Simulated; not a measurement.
## Migration of O in TiC

Theory: DFT PBE, scalar-relativistic, plane waves, PAW. Settings: 420 eV cutoff, 5×5×5 k-mesh, Gaussian smearing of 0.10 eV, no spin polarisation.

Host crystal, relaxed:

```
Ti C
1.0
     0.00000    2.16639    2.16639
     2.16639    0.00000    2.16639
     2.16639    2.16639    0.00000
Ti C
1 1
Cartesian
  0.0000 0.0000 0.0000
  2.1664 2.1664 2.1664
```

In a supercell of 16 host sites, interstitial O hops to an equivalent place, moving 2.17 Å between the relaxed ends. Climbing-image nudged elastic band at fixed cell with images 0 (start) to 6 (end), the path measured over all atoms, converged to 0.05 eV/Å; the order of the saddle wasn't checked, and the small cell leaves errors of about a tenth of an eV.

Supercell rows in host cell vectors: 0 -2 2; 0 -2 0; 2 -2 0. O was set at (0.250, 0.250, 0.250) of the host cell.

At the relaxed start O has 4 Ti at 1.92 Å, 4 C at 2.09 Å.

How high is the barrier, and where does the atom pass?

1.18 eV at image 3, where O has 2 C at 1.71 Å, 2 Ti at 1.77 Å.

Cost: 1 run of about 29 core-minutes, on Intel Xeon Platinum 8488C (Sapphire Rapids) (shared hosts).